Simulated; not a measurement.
YOF: the gap under strain, fitted and tested

Plane-wave DFT, PBEsol, scalar-relativistic PAW potentials, cutoff 420 eV, no spin-orbit coupling; no spin polarisation. YOF in space group P4/nmm, which needn't be the usual phase of this composition. Uniaxial strain along c; a, b and atoms relaxed (conventional cell); Kohn–Sham gaps sought over the whole zone.

| strain (%) | space group | gap (eV) |
| --- | --- | --- |
| -3.0 | P4/nmm | 5.014 |
| -2.0 | P4/nmm | 5.027 |
| -1.0 | P4/nmm | 5.033 |
| +0.0 | P4/nmm | 5.029 |
| +1.0 | P4/nmm | 5.015 |
| +2.0 | P4/nmm | ? |
| +3.0 | P4/nmm | 4.950 |

Fit the given gaps and predict the missing one.

Next to zero the slopes are -4 meV per % on the compressed side and -14 on the stretched side. No break shows at zero, so all given rows go into a parabola: E_g = 5.029 -0.0103 ε -0.00524 ε² eV (ε in %; scatter 1 meV). At +2.0 % this gives 4.987 eV; the run gave 4.989 eV, 2 meV away. The fit holds.

Cost: about 0.66 core-minutes for the runs cited, on AMD EPYC 9R45 (Zen 5) (shared hosts).